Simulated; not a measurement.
# Trends among crystals of one structure type (R-3m)

All 4 crystals share space group R-3m (No. 166) and the same kinds of sites, 4 atoms in the primitive cell. They are database entries and needn't be the stable phases. The set is a selection: crystals with no linear-response run were left out. Cells are relaxed by PAW under the functional.

Quantity: dielectric response and Born charges by linear response (direction means). Level: PBEsol, PAW on the program's default frozen-core files (fitted under PBE), scalar-relativistic.

| crystal | cell (conventional) | k mesh | smearing (eV) |
| --- | --- | --- | --- |
| Ca₂AsI | a = 4.328, c = 22.036 Å | 6×6×6 | none |
| LiHF₂ | a = 2.991, c = 13.139 Å | 8×8×8 | none |
| LuAgO₂ | a = 3.391, c = 18.489 Å | 6×6×6 | none |
| LuTlSe₂ | a = 4.026, c = 22.901 Å | 6×6×6 | none |

Task: Rank them by ε∞, lowest first.
A. LiHF₂
B. LuAgO₂
C. Ca₂AsI
D. LuTlSe₂

Result: A (1.94), B (5.42), C (6.56), D (8.89).

All values:

| crystal | ε∞ | largest |Z*| (e) | ε₀ |
| --- | --- | --- | --- |
| Ca₂AsI | 6.56 | 2.98 | 12.8 |
| LiHF₂ | 1.94 | 1.07 | 8.4 |
| LuAgO₂ | 5.42 | 3.93 | 11.2 |
| LuTlSe₂ | 8.89 | 3.71 | 23.5 |

Known limits: frozen-core PAW files fitted under PBE, their cores solved anew for the functional of the run; zone-boundary modes aren't tested; field response not resolved by the mesh (Ca₂AsI, LuAgO₂, LuTlSe₂); no spin-orbit coupling on heavy atoms (LuTlSe₂); semilocal gaps are low, so ε∞ comes out large.

Cost: 4 timed runs behind this (PBEsol phonon) took 77 s to 9.4 min of wall time each, on one thread of various AMD EPYC, Arm Neoverse and Intel Xeon processors. Launch command: `dft run input.yaml --threads 1 --pin off --max-ram 3072MiB --backend cpu --events-out ev --progress --plain --runs-dir out`. The hosts were shared, and the program was a development build.
